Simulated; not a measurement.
Here is a calculation.

Contents of input.yaml:

```yaml
crystal:
  lattice:
    - [0.0, 2.7255, 2.7255]
    - [2.7255, 0.0, 2.7255]
    - [2.7255, 2.7255, 0.0]
  atoms:
    - { symbol: P, position: [0.75, 0.75, 0.75] }
    - { symbol: Al, position: [0.0, 0.0, 0.0] }
kpoints:
  mp_grid: { grid: [8, 8, 8] }
  band_path:
    path:
      - [0.0, 0.0, 0.0]
      - [0.5, 0.0, 0.5]
      - [0.5, 0.25, 0.75]
      - [0.375, 0.375, 0.75]
      - [0.0, 0.0, 0.0]
      - [0.5, 0.5, 0.5]
      - [0.625, 0.25, 0.625]
      - [0.5, 0.25, 0.75]
    npoints: 10
scf:
  occupations: { method: fermi_dirac, width: 0.05 }
hamiltonian:
  xc: pbesol
  pseudopotentials: { kind: all_electron, lapw: { basis_error: 0.001 } }
output:
  forces: true
  stress: true
  eigenvalues: true
```

Potentials or basis: all-electron LAPW, scalar-relativistic.

The run is started by

```bash
$ dft run input.yaml --threads 1 --pin off --max-ram 3072MiB --backend cpu --events-out ev --progress --plain --runs-dir out
```

Problem. What does it give for the band gap on the k mesh?

Solution. 1.43 eV, indirect (least direct gap 3.24 eV).

Problem. Estimate the band gap along the path.

Solution. 1.43 eV, indirect (least direct gap 3.24 eV).

Problem. Estimate the pressure.

Solution. 0.9 GPa.

Levels at the corners of the path, in eV from the valence-band top:
```tsv
point	band 10	band 11	band 12	band 13	band 14	band 15
Γ	0.00	0.00	0.00	3.24	4.51	4.51
X	-5.36	-2.13	-2.13	1.43	2.37	11.03
W	-4.95	-3.24	-2.88	4.22	5.92	6.04
K	-5.06	-3.49	-1.76	2.31	5.04	8.41
Γ	0.00	0.00	0.00	3.24	4.51	4.51
L	-5.60	-0.77	-0.77	2.75	4.74	4.74
U	-5.06	-3.49	-1.76	2.31	5.04	8.41
W	-4.95	-3.24	-2.88	4.22	5.92	6.04
```

**What was measured.**

A printed reference work, data compilation reports, for a bulk crystal of AlP at 4.2 K: band gap 2.505 eV (indirect).

Against the measured gap of AlP, 2.505 eV (indirect; 4.2 K; a printed reference work, data compilation), the calculated 1.43 eV is off by -1.07 eV. The value is that of PBEsol, without temperature or zero-point motion. Semilocal functionals fall short of measured gaps as a rule.

Run time: a run of the PBEsol band structure behind this (2 atoms in its input) took 8.3 s of wall time on one thread of Arm Neoverse V1, with a peak memory of 0.22 GiB. The host was shared with other jobs. The program was a development build.
